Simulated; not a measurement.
# Ti4AlN3: further runs on the relaxed cell

The task here is to estimate one member of a computed series from the others.

Program: an electronic-structure code. Level of theory: DFT PBE, scalar-relativistic, plane waves, PAW. These are calculated values, not measurements.

1 further run of the same task is left out (set aside as unsound or not needed).

**The starting structure**

It takes space group P6_3/mmc (No. 194, hexagonal). Conventional cell: a = 2.993 Å, b = 2.993 Å, c = 23.470 Å, α = 90.00°, β = 90.00°, γ = 120.00°. Ti (site symmetry 3m) has 3 N at 2.07 Å as nearest neighbours. Ti (site symmetry 3m) has 6 N at 2.11 to 2.14 Å as nearest neighbours. Al (site symmetry -6m2) is surrounded by 6 Ti at 2.84 Å and 6 Al at 2.99 Å. N (site symmetry -3m) is surrounded by 6 Ti at 2.14 Å. N (site symmetry 3m) has 6 Ti at 2.07 to 2.11 Å as nearest neighbours.

Coordinates:

```cif
data_structure
_symmetry_space_group_name_H-M 'P 1'
_symmetry_Int_Tables_number 1
_cell_length_a 2.9927
_cell_length_b 2.9927
_cell_length_c 23.4702
_cell_angle_alpha 90.000
_cell_angle_beta 90.000
_cell_angle_gamma 120.000
_cell_volume 182.05
loop_
_atom_site_label
_atom_site_type_symbol
_atom_site_fract_x
_atom_site_fract_y
_atom_site_fract_z
_atom_site_occupancy
Ti1 Ti 0.00000 0.00000 0.15417 1
Ti2 Ti 0.00000 0.00000 0.65417 1
Ti3 Ti 0.00000 0.00000 0.34583 1
Ti4 Ti 0.00000 0.00000 0.84583 1
Ti5 Ti 0.33333 0.66667 0.05381 1
Ti6 Ti 0.66667 0.33333 0.55381 1
Ti7 Ti 0.33333 0.66667 0.44619 1
Ti8 Ti 0.66667 0.33333 0.94619 1
Al1 Al 0.33333 0.66667 0.25000 1
Al2 Al 0.66667 0.33333 0.75000 1
N1 N 0.00000 0.00000 0.00000 1
N2 N 0.00000 0.00000 0.50000 1
N3 N 0.66667 0.33333 0.10552 1
N4 N 0.33333 0.66667 0.60552 1
N5 N 0.66667 0.33333 0.39448 1
N6 N 0.33333 0.66667 0.89448 1
```

This cell was relaxed beforehand with the same method: volume 11.38 Å³/atom, gap on the mesh none (metal).

The first run:

Contents of input.yaml:

```yaml
crystal:
  lattice:
    - [2.962508577, 0.0, 0.0]
    - [-1.4812542885, 2.5656076866, 0.0]
    - [0.0, 0.0, 23.2331574954]
  atoms:
    - { symbol: Ti, position: [0.0, 0.0, 0.1541740714] }
    - { symbol: Ti, position: [0.0, 0.0, 0.6541740714] }
    - { symbol: Ti, position: [0.0, 0.0, 0.3458259286] }
    - { symbol: Ti, position: [0.0, 0.0, 0.8458259286] }
    - { symbol: Ti, position: [0.3333333333, 0.6666666667, 0.0538095678] }
    - { symbol: Ti, position: [0.6666666667, 0.3333333333, 0.5538095678] }
    - { symbol: Ti, position: [0.3333333333, 0.6666666667, 0.4461904322] }
    - { symbol: Ti, position: [0.6666666667, 0.3333333333, 0.9461904322] }
    - { symbol: Al, position: [0.3333333333, 0.6666666667, 0.25] }
    - { symbol: Al, position: [0.6666666667, 0.3333333333, 0.75] }
    - { symbol: "N", position: [0.0, 0.0, 0.0] }
    - { symbol: "N", position: [0.0, 0.0, 0.5] }
    - { symbol: "N", position: [0.6666666667, 0.3333333333, 0.1055188089] }
    - { symbol: "N", position: [0.3333333333, 0.6666666667, 0.6055188089] }
    - { symbol: "N", position: [0.6666666667, 0.3333333333, 0.3944811911] }
    - { symbol: "N", position: [0.3333333333, 0.6666666667, 0.8944811911] }
basis:
  ecutwfc: 420
kpoints:
  mp_grid: { grid: [15, 15, 2] }
hamiltonian:
  xc: pbe
scf:
  occupations: { method: gaussian, width: 0.1 }
output:
  forces: true
  stress: true
  eigenvalues: true
relax:
  adjacent_minimum: "off"
  f_tol: 0.01
  max_steps: 30
  cell: { stress_tol: 0.1, fix: [volume] }
```

Run with:

```bash
dft run input.yaml --threads 4 --pin off --max-ram 10240MiB --backend cpu --events-out ev --progress --plain --runs-dir out
```

Among the steps run: Point at V/V0 = 0.97; The cell scaled to 1.03 of its volume; Point at V/V0 = 0.94; Point at V/V0 = 1.06; Point at V/V0 = 0.91; Point at V/V0 = 1.10; Volume × 0.88.

One of the session's tables, all rows but one given; the rest of the session is left out.

```
volume (Å³/atom)  energy above the lowest point (meV/atom)  pressure (GPa)
          10.013                                     126.6           33.26
          10.354                                      67.1           22.86
          10.695                                         ?               ?
          11.037                                       6.6            6.44
          11.378                                       0.0            0.01
          11.719                                       6.0           -5.44
          12.061                                      22.7          -10.04
          12.516                                      58.7          -15.06
```

**Question.** Estimate the row for volume (Å³/atom) = 10.695.

Worked estimate for «energy above the lowest point (meV/atom)». A straight line through the neighbours (10.354, 67.1) and (11.037, 6.6) gives 67.1 + (6.6 − 67.1) × (10.695 − 10.354) / (11.037 − 10.354) = 36.9; a parabola fitted to 4 rows on both sides gives 28.1.

**Answer.** energy above the lowest point (meV/atom): 28.2; pressure (GPa): 13.99. In «energy above the lowest point (meV/atom)» the line misses by +8.7 and the parabola by -0.1.

Wall times with 16 atoms in the input, where recorded: PBE cell relaxation, 2.2 min on 4 threads of Intel Xeon at 2.1 GHz (Emerald Rapids); PBE fixed-volume relaxation (7 runs), 2.4 to 3.5 min each on 4 threads of Arm Neoverse N1. The times give a sense of scale, and aren't a controlled comparison. The hosts were shared, so the times are rough. The program was a development build.
